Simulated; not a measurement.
## MgZn3 under changes of volume

One of the cells (16.847 Å³/atom); the others are scaled copies at fixed shape and fractional positions:

```
CELL_PARAMETERS angstrom
2.97721 0.00000 0.00000
-1.48860 2.57834 0.00000
0.00000 0.00000 8.77860
ATOMIC_POSITIONS crystal
Zn 0.00000 0.00000 0.24017
Zn 0.00000 0.00000 0.75983
Zn 0.66667 0.33333 0.00000
Mg 0.66667 0.33333 0.50000
```

The cell comes from a database or a generator and needn't be the stable form of this composition.

```yaml
Program: an electronic-structure code
Functional: PBE
Potentials_or_basis: built-in PAW
Cutoff: "420 eV (not typed: the program's choice for these potentials)"
k_mesh: 10 × 10 × 3
Occupations: fermi-dirac, width 0.05 eV
Spin: no spin polarisation
```

| volume (Å³/atom) | energy over the lowest point (meV/atom) | pressure (GPa) | largest force (eV/Å) |
| --- | --- | --- | --- |
| 15.836 | 12.31 | 4.0 | 0.082 |
| 16.173 | 5.43 | 2.5 | 0.091 |
| 16.510 | 1.43 | 1.3 | 0.098 |
| 16.847 | 0.00 | 0.1 | 0.104 |
| 17.184 | 0.81 | -0.9 | 0.109 |
| 17.521 | ? | ? | ? |
| 17.858 | 8.22 | -2.6 | 0.115 |

Q: What does the run at 17.521 Å³/atom give?

A: Energy over the lowest point 3.63 meV/atom; pressure -1.8 GPa; largest force 0.112 eV/Å.

Worked out: A Birch-Murnaghan fit of order 3 (a polynomial in V^(-2/3)) to the other rows has its minimum at 16.89 Å³/atom with B0 = V·E''(V) = 53 GPa and B' = 5.1 at fixed shape and positions, which overstates the stiffness. It gives 3.63 meV/atom at 17.521 Å³/atom, against the run's 3.63, and -dE/dV = -1.8 GPa, against -1.8.

Energies are extrapolated to zero smearing.

Run times: 7 timed runs behind this (PBE single point; inputs of 4 atoms) needed 2.9 to 4.1 s of wall time each (median 3 s), on 2 threads of Arm Neoverse V1. Launch command: `dft run input.yaml --threads 2 --pin off --max-ram 5120MiB --backend cpu --events-out ev --progress --plain --runs-dir out`. The hosts were shared with other jobs. The program was a development build.
